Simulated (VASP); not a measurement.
# TePd: relaxation of cell and atoms with RPBE

Crystal: TePd.

```
CELL_PARAMETERS angstrom
4.15210 0.00000 0.00000
-2.07605 3.59582 0.00000
0.00000 0.00000 5.67190
ATOMIC_POSITIONS crystal
Te 0.33333 0.66667 0.25000
Te 0.66667 0.33333 0.75000
Pd 0.00000 0.00000 0.00000
Pd 0.00000 0.00000 0.50000
```

- Program: VASP 6.6.1
- Task: relaxation of cell and atoms
- Functional: RPBE
- Potentials or basis: VASP PAW PBE potentials, release 64 (Te, Pd)
- Cutoff: 600 eV
- k mesh: 12 × 12 × 7
- Occupations: methfessel-paxton, width 0.1 eV
- Spin: no spin polarisation
- Further INCAR settings: ALGO = Normal; EDIFF = 1e-06; IBRION = 2; EDIFFG = -0.01; NSW = 90; ISIF = 3

The relaxed volume is 22.61 Å³/atom and the relaxed cell is a = 4.243 Å, b = 4.243 Å, c = 5.801 Å, α = 90.00°, β = 90.00°, γ = 120.00°. The space group after relaxing (to 0.05 Å) is P6_3/mmc (No. 194). The energy gained by relaxing is 28.8 meV/atom. The ionic steps are 7, the pressure after relaxing is 0.0 GPa and the band gap on the k mesh is none (metal or under the smearing width).

The path:
```csv
step,energy change (eV),largest force (eV/Å),pressure (GPa),volume (Å³)
1,0.0000,0.0000,6.90,84.68
2,-0.0209,0.0000,-4.73,96.35
3,-0.1150,0.0000,-0.03,90.46
4,-0.1150,0.0000,0.06,90.34
5,-0.1150,0.0000,0.08,90.34
6,-0.1151,0.0000,0.08,90.35
7,-0.1151,0.0000,0.00,90.44
```

Final structure:
```
Te Pd
1.0
     4.24271    0.00000    0.00000
    -2.12136    3.67430    0.00000
     0.00000    0.00000    5.80143
Te Pd
2 2
Direct
  0.33333 0.66667 0.25000
  0.66667 0.33333 0.75000
  0.00000 0.00000 0.00000
  0.00000 0.00000 0.50000
```

Levels at points of the mesh, in eV from the Fermi level:
```csv
k point,band 13,band 14,band 15,band 16,band 17,band 18,band 19,band 20
"(0.00, 0.00, 0.00)",-1.05,-1.05,-0.31,0.37,1.58,1.58,2.53,2.94
"(0.50, 0.00, 0.00)",-2.15,-1.99,-1.99,-1.56,0.74,1.99,3.91,4.01
```

Wall time 7 min on 1 thread of Intel(R) Xeon(R) Platinum 8488C (Sapphire Rapids) (shared host), peak memory 0.36 GiB.

Caveat: the PAW data sets were made with another functional, which shifts forces and pressure a little. The run has no spin-orbit coupling, so splittings on Te are missing.
